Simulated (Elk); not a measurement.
Crystal: CuI (Marshite).

```
CELL_PARAMETERS angstrom
0.00000 3.03150 3.03150
3.03150 0.00000 3.03150
3.03150 3.03150 0.00000
ATOMIC_POSITIONS crystal
I 0.00000 0.00000 0.00000
Cu 0.75000 0.75000 0.75000
```

Base run:

```yaml
Program: Elk 11.2.3 (patched build)
Functional: LDA
Potentials_or_basis: APW+lo
rgkmax: 8
k_mesh: 8 × 8 × 8
Occupations: fermi-dirac, width 0.05 eV
Spin: no spin polarisation
```

Its results: band gap on the k mesh 0.94 eV, direct.

The run is repeated on the same cell with these changes: functional from LDA to TB-mBJ. What comes out?

Band gap on the k mesh 2.27 eV, direct.

Caveats: spin-orbit coupling is left out, which moves the levels of the heavy elements; this is a model potential without an energy functional, so only levels have meaning (some runs).

Not every run made on this cell is shown here.

Wall-clock times with 2 atoms in the input: LDA band structure, 34 s; TB-mBJ band structure, 5 min. They ran on 2 threads of Arm Neoverse V1. Launch command: `OMP_NUM_THREADS=2 elk`. Each time covers all that its run computed. The hosts were shared with other jobs.
